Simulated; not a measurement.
A plane-wave DFT run (scalar-relativistic PAW potentials unless the input names others): input and command.

```yaml
crystal:
  lattice:
    - [3.136899169, 0.0, 0.0]
    - [0.0, 3.136899169, 0.0]
    - [0.0, 0.0, 3.136899169]
  atoms:
    - { symbol: Al, position: [0.0, 0.0, 0.0] }
    - { symbol: Pd, position: [0.5, 0.5, 0.5] }
kpoints:
  mp_grid: { grid: [21, 21, 21] }
hamiltonian:
  xc: pbe
  pseudopotentials: { kind: nc }
scf:
  occupations: { method: methfessel_paxton, width: 0.15 }
output:
  forces: true
  eigenvalues: true
  stress: true
```

```bash
dft run input.yaml --threads 1 --pin off --max-ram 2560MiB --backend cpu --events-out ev --progress --plain --runs-dir out
```

Abridged log:
```
Basis set: ecut = 1115.666836 eV, 2553 PW (Γ), exchange–correlation on 72×72×72 points (8 copies of the dense FFT grid, shifted against one another)
Bands: 15, of which v1, the nominal top of the filled ones, is band 11 counted from 1 (10 counted from 0)
Symmetry: 48 space group operations
k-points: 286 of 9261
SCF iter   1: F=—  HF=-3857.554987 eV  |F-HF|=—  |Δ(HF+E_count)|=         —  Δρ=1.97e-1  dr2=1.55e1  ethr=3.10e-3  ⟨swp⟩=6.2  Hψ=25945  notcnv=0
SCF iter   2: F=—  HF=-3854.756290 eV  |F-HF|=—  |Δ(HF+E_count)|=    2.80e0  S|Δr|=    0.00e0  Δρ=5.24e-2  dr2=2.98e-1  ethr=3.10e-3  ⟨swp⟩=4.1  Hψ=13183  notcnv=0  defer=57
SCF iter   3: F=—  HF=-3854.680128 eV  |F-HF|=—  |Δ(HF+E_count)|=   7.62e-2  S|Δr|=    0.00e0  Δρ=1.77e-2  dr2=3.88e-2  ethr=1.42e-3  ⟨swp⟩=3.1  Hψ=10602  notcnv=0  defer=96
SCF iter   4: F=—  HF=-3854.673358 eV  |F-HF|=—  |Δ(HF+E_count)|=   6.77e-3  S|Δr|=    0.00e0  Δρ=3.25e-3  dr2=2.99e-3  ethr=1.85e-4  ⟨swp⟩=2.6  Hψ=7159  notcnv=0  defer=96
SCF iter   5: F=—  HF=-3854.672855 eV  |F-HF|=—  |Δ(HF+E_count)|=   5.04e-4  S|Δr|=    0.00e0  Δρ=5.01e-4  dr2=8.34e-5  ethr=1.42e-5  ⟨swp⟩=2.1  Hψ=5594  notcnv=0  defer=96
SCF iter   6: F=—  HF=-3854.672853 eV  |F-HF|=—  |Δ(HF+E_count)|=   1.60e-6  S|Δr|=    0.00e0  Δρ=1.91e-4  dr2=1.40e-5  ethr=3.97e-7  ⟨swp⟩=2.4  Hψ=7013  notcnv=0  defer=96
SCF iter   7: F=—  HF=-3854.672850 eV  |F-HF|=—  |Δ(HF+E_count)|=   2.92e-6  S|Δr|=    0.00e0  Δρ=4.39e-5  dr2=8.35e-7  ethr=6.68e-8  ⟨swp⟩=2.3  Hψ=6349  notcnv=0  defer=96
SCF iter   8: F=-3854.672850 eV  HF=-3854.672850 eV  |F-HF|=4.03e-8  |Δ(HF+E_count)|=   1.78e-7  S|Δr|=    0.00e0  Δρ=9.47e-6  dr2=4.63e-8  ethr=4.76e-10  ⟨swp⟩=10.4  Hψ=25074  notcnv=0
SCF 1 converged in 8 iterations: F = -3854.672850 eV  dr2 = 4.63e-8
SCF converged after 8 iterations
Stability not checked: this state was not tested for a lower state beside it, because cold or Methfessel-Paxton smearing, or corrected tetrahedra, fill the levels in a way that the test cannot read (fill_not_monotonic; see scf.lower_state_search)
Free energy (F): -3854.672850 eV
Harris-Foulkes:  -3854.672850 eV  (|F-HF|=4.03e-8)
Internal energy: -3854.673388 eV  (E = F + TS)
E sigma→0 (E₀):  -3854.672984 eV
Entropy (-TS):   0.000538 eV (0.269 meV/atom)
Fermi energy:    14.172645 eV
--- Forces (eV/Å), atoms counted from 1 ---
  atom   1  Al     0.00000000     0.00000000     0.00000000
  atom   2  Pd     0.00000000     0.00000000     0.00000000
--- Stress (GPa, compression-positive) ---
       -7.800716       0.000000       0.000000
        0.000000      -7.800716       0.000000
        0.000000       0.000000      -7.800716
  P = ⅓ Tr σ = -7.8007 GPa (-78.007 kbar)
```

Apart from outputs and empty bands, the input differs from a reference run on usual settings in kpoints.mp_grid.grid: [14, 14, 14] → [21, 21, 21]; scf.occupations.method: "gaussian" → "methfessel_paxton"; scf.occupations.width: 0.1 → 0.15; hamiltonian.pseudopotentials: not typed → {"kind": "nc"}; basis.ecutwfc: 420 → not typed. The reference, at the same geometry (not necessarily relaxed), gave pressure -7.87 GPa, largest force 0.000 eV/Å, no gap on the mesh. This run converged in 8 SCF iterations (reference: 6) with a total energy on another zero, pressure -7.80 GPa, largest force 0.000 eV/Å, no gap on the mesh.

Time: 24 s on 1 thread of Arm Neoverse V2, with other jobs on the host, peak memory 0.55 GiB.